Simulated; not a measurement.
**MoS2: the effect of functional**

MoS2:

```
Mo S
1.0
     1.56407    0.90302    6.03235
    -1.56407    0.90302    6.03235
     0.00000   -1.80603    6.03235
Mo S
1 2
Direct
  0.00000 0.00000 0.00000
  0.25000 0.25000 0.25000
  0.75000 0.75000 0.75000
```

Measurements of this composition are mostly on another form, of space group No. 194.

The cell isn't the ideal one: volume scaled by 0.96.

Alike in all runs:

| Item | Value |
| --- | --- |
| Program | unnamed code |
| Task | single point |
| Potentials or basis | all-electron LAPW, scalar-relativistic |
| Cutoff | 253 eV (chosen from the basis error) |
| Basis error allowed | 0.002 eV/atom |
| k mesh | 10 × 10 × 10 |
| Occupations | fermi-dirac, width 0.05 eV |
| Spin | no spin polarisation |

```tsv
functional	pressure (GPa)	largest force (eV/Å)
LDA	7.0	1.34
PBEsol	9.9	1.53
r2SCAN	?	?
```

Question: What does the run with functional r2SCAN give?

Answer: Pressure 14.5 GPa; largest force 1.58 eV/Å.

Caveats: the cell's inner coordinates are idealised or old, which leaves forces on the atoms.

Wall times with 3 atoms in the input: PBEsol single point, 26 s; LDA single point, 27 s; r2SCAN single point, 30 s. They ran on 2 threads of Arm Neoverse V1. Each time covers all that its run computed. The hosts were shared, so the times are rough. The program was a development build.
